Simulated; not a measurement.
**TiAu2: squeezing one contact**

An exercise on one series of results from a longer session: the logs are not shown, and one member is left open.

Computed with an electronic-structure code (DFT r²SCAN, with the methods named in each step, unless a step's input says otherwise).

8 further runs of the same task are left out: 8 that didn't finish.

## The system as given

Symmetry: I4/mmm, No. 139, tetragonal system. The conventional cell has a = 3.437 Å, b = 3.437 Å, c = 8.579 Å, α = 90.00°, β = 90.00°, γ = 90.00°. Ti (site symmetry 4/mmm) is surrounded by 10 Au at 2.81 to 2.88 Å. Au (site symmetry 4mm) is surrounded by 5 Ti at 2.81 to 2.88 Å and 5 Au at 2.82 to 2.84 Å.

As a file:

```
Ti Au
1.0
    -1.71864    1.71864    4.28941
     1.71864   -1.71864    4.28941
     1.71864    1.71864   -4.28941
Ti Au
1 2
Direct
  0.00000 0.00000 0.00000
  0.66438 0.66438 0.00000
  0.33562 0.33562 0.00000
```

Atoms are numbered in the order of the input: Ti1, Au2, Au3.

Set-up of the first run:

Contents of input.yaml:

```yaml
crystal:
  lattice:
    - [-1.718637395, 1.718637395, 4.28940891]
    - [1.718637395, -1.718637395, 4.28940891]
    - [1.718637395, 1.718637395, -4.28940891]
  atoms:
    - { symbol: Ti, position: [0.0, 0.0, 0.0], spin: 1.0 }
    - { symbol: Au, position: [0.66438336, 0.66438336, 0.0] }
    - { symbol: Au, position: [0.33561664, 0.33561664, 0.0] }
magnetization:
  spin_polarized: true
kpoints:
  mp_grid: { grid: [12, 12, 12] }
scf:
  occupations: { method: fermi_dirac, width: 0.05 }
hamiltonian:
  xc: r2scan
  pseudopotentials: { kind: all_electron, lapw: { basis_error: 0.001 } }
output:
  forces: true
  stress: true
  eigenvalues: true
  populations: true
```

Started as:

```bash
> dft run input.yaml --threads 1 --pin off --max-ram 3072MiB --backend cpu --events-out ev --progress --plain --runs-dir out
```

Among the steps run: The bond as given, LAPW; Shortest bond scaled by 1, PAW; Shortest bond scaled by 1, crystal datasets; Shortest bond scaled by 1.1, PAW; Shortest bond scaled by 0.76, PAW; Shortest bond scaled by 0.64, PAW.

One of the session's tables, all rows but one given; the rest of the session is left out.

| method | length (Å) | F from the given length (eV/cell) | force along the bond (eV/Å) | pressure (GPa) | largest force (eV/Å) | moment Ti1 (μB) |
| --- | --- | --- | --- | --- | --- | --- |
| LAPW | 2.810 | 0.000 | 0.001 | -0.19 | 0.006 | 0.49 |
| PAW | 1.798 | 6.460 | 24.449 | 55.10 | 24.511 | 0.00 |
| PAW | 2.136 | 1.672 | 7.227 | 18.06 | 7.363 | 0.00 |
| PAW | 2.810 | 0.000 | 0.002 | -0.20 | 0.007 | 0.46 |
| PAW | 3.091 | ? | ? | ? | ? | ? |
| crystal datasets | 2.810 | – | 0.002 | -0.18 | 0.006 | 0.46 |

**Question.** Estimate the row for PAW, 3.091.

**Answer.** F from the given length (eV/cell): 0.181; force along the bond (eV/Å): -1.310; pressure (GPa): 1.98; largest force (eV/Å): 1.484; moment Ti1 (μB): 0.38.

Caveats from the session: Warnings in the runs' records: stability check not made, gradients without spin orbit, seeded moment not kept, crystal datasets made.

Run times: 6 timed runs behind this (inputs of 3 atoms) took 1.7 to 9.1 min of wall time each (median 7.3 min), on one thread of Arm Neoverse V2. The hosts were shared, so the times are rough. The program was a development build.
